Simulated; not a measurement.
**CaNi2: relaxation of cell and atoms with PBEsol**

The system is CaNi2.

```
Ni Ca
1.0
     0.00000    3.56266    3.56266
     3.56266    0.00000    3.56266
     3.56266    3.56266    0.00000
Ni Ca
4 2
Direct
  0.12500 0.12500 0.62500
  0.12500 0.62500 0.12500
  0.62500 0.12500 0.12500
  0.12500 0.12500 0.12500
  0.75000 0.75000 0.75000
  0.50000 0.50000 0.50000
```

The cell is a database's computed one.

| Quantity | Value |
| --- | --- |
| Program | unnamed code |
| Task | relaxation of cell and atoms |
| Functional | PBEsol |
| Potentials or basis | built-in PAW |
| Cutoff | 420 eV (not typed: the program's choice for these potentials) |
| k mesh | 7 × 7 × 7 |
| Occupations | fermi-dirac, width 0.05 eV |
| Spin | collinear spin, ferromagnetic start |
| Starting moments | [1.0, 1.0, 1.0, 1.0, 0.0, 0.0] μB |
| Target pressure | 30 GPa |
| Target pressure (GPa) | 30 |

The relaxed volume is 12.17 Å³/atom and the relaxed cell is a = 4.691 Å, b = 4.691 Å, c = 4.691 Å, α = 60.00°, β = 60.00°, γ = 60.00°. The space group after relaxing (to 0.05 Å) is Fd-3m (No. 227) and the energy change on relaxing (the enthalpy is what falls) is +197.6 meV/atom. The ionic steps are 6 and the pressure after relaxing is 30.0 GPa. The band gap on the k mesh is none (metal or under the smearing width), the net moment is 0.00 μB per cell and the absolute moment is 0.00 μB per cell.

The path:
```tsv
step	energy change (eV)	largest force (eV/Å)	volume (Å³)
1	0.0000	0.0000	90.44
2	0.4784	0.0000	77.85
3	1.5016	0.0000	71.43
4	1.1552	0.0000	73.15
5	1.1810	0.0000	73.01
6	1.1853	0.0000	73.01
```

Final structure:
```cif
data_structure
_symmetry_space_group_name_H-M 'P 1'
_symmetry_Int_Tables_number 1
_cell_length_a 4.6913
_cell_length_b 4.6913
_cell_length_c 4.6913
_cell_angle_alpha 60.000
_cell_angle_beta 60.000
_cell_angle_gamma 60.000
_cell_volume 73.01
loop_
_atom_site_label
_atom_site_type_symbol
_atom_site_fract_x
_atom_site_fract_y
_atom_site_fract_z
_atom_site_occupancy
Ni1 Ni 0.12500 0.12500 0.62500 1
Ni2 Ni 0.12500 0.62500 0.12500 1
Ni3 Ni 0.62500 0.12500 0.12500 1
Ni4 Ni 0.12500 0.12500 0.12500 1
Ca1 Ca 0.75000 0.75000 0.75000 1
Ca2 Ca 0.50000 0.50000 0.50000 1
```

Levels at points of the mesh, in eV from the Fermi level:
Spin up:
```csv
k point,band 42,band 43,band 44,band 45,band 46,band 47,band 48,band 49,band 50,band 51
"(0.00, 0.00, 0.00)",-0.98,0.00,0.00,0.21,0.21,0.21,0.57,0.57,0.57,0.81
```
Spin down:
| k point | band 43 | band 44 | band 45 | band 46 | band 47 | band 48 | band 49 | band 50 |
| --- | --- | --- | --- | --- | --- | --- | --- | --- |
| (0.00, 0.00, 0.00) | 0.00 | 0.00 | 0.21 | 0.21 | 0.21 | 0.57 | 0.57 | 0.57 |

Run time: 110 s on 2 threads of Arm Neoverse N1 (shared host), peak memory 0.5 GiB.

Caveat: the volume moved by over 15 %; the plane-wave basis is chosen anew once the cell has moved, so the energies of steps on either side of that aren't comparable; the PAW data sets come from PBE, with cores solved anew for the run's functional, which leaves a small shift of forces and pressure; the starting moments weren't kept.
